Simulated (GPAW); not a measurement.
Runs of GPAW 26.7.0 on NiO. The structure is cubic, space group Fm-3m (No. 225). The conventional cell has a = 4.172 Å, b = 4.172 Å, c = 4.172 Å, α = 90.00°, β = 90.00°, γ = 90.00°. Ni (site symmetry m-3m) is surrounded by 6 O at 2.09 Å. O (site symmetry m-3m) has 6 Ni at 2.09 Å as nearest neighbours. 

```csv
task,level,potentials or basis,cell,smearing,band path,band points,optimizer,fmax,max steps,gap on the mesh (eV),pressure (GPa),moment (μB),relaxed volume (Å³/atom)
band structure,revPBE,"the program's PAW data sets (release 1.2.1) made for this functional, pw",as given,fermi-dirac 0.05 eV,"GXWKGLUWLK,UX",60,-,-,-,-,15.4,1.79,-
relaxation of cell and atoms,LDA,"the program's PAW data sets (release 1.2.1) made for this functional, pw",relaxed,fermi-dirac 0.05 eV,-,-,FIRE,0.02 eV/Å,40,none,-0.2,0.30,8.43
band structure,LDA,"the program's PAW data sets (release 1.2.1) made for this functional, pw",as given,fermi-dirac 0.05 eV,"GXWKGLUWLK,UX",60,-,-,-,-,-16.4,0.29,-
relaxation of cell and atoms,RPBE,"the program's PAW data sets (release 1.2.1) made for this functional, pw",relaxed,fermi-dirac 0.05 eV,-,-,FIRE,0.05 eV/Å,100,none,-0.5,1.94,(b)
single point,PBE,"GPAW PAW data sets (gpaw-data 1.2.1), pw",as given,gaussian 0.011 eV,-,-,-,-,-,none,(a),1.78,-
```

Alike in all rows: spin collinear, ferromagnetic start; k mesh 11 × 11 × 11; cutoff (eV) 800.

Q: Estimate the missing entries.

A: (a) 10.2; (b) 9.96.

Caveats: the stock nickel data set gives pressures a few GPa off other programs; semilocal functionals often make such compounds metallic where correlation or magnetic order opens a gap, which also shifts bond lengths; a cell with one magnetic atom can't hold antiferromagnetic order, which such compounds often take (some runs); so large a pressure means that the cell lies far from this level's equilibrium, or that cutoff or potentials fall short (some runs); each step starts from the last one's moments, so a moment once lost doesn't come back (some runs); the real-space grid changes only in steps as the cell moves (some runs).

A gap of «none» marks a metal or a gap under the smearing width.

Wall times with 2 atoms in the input: LDA band structure, 74 s; PBE single point, 87 s; revPBE band structure, 92 s; RPBE cell relaxation, 7.9 min; LDA cell relaxation, 12 min. They ran on one thread of Arm Neoverse V1. The times give a sense of scale, and aren't a controlled comparison. The hosts were shared with other jobs, which can slow a run.
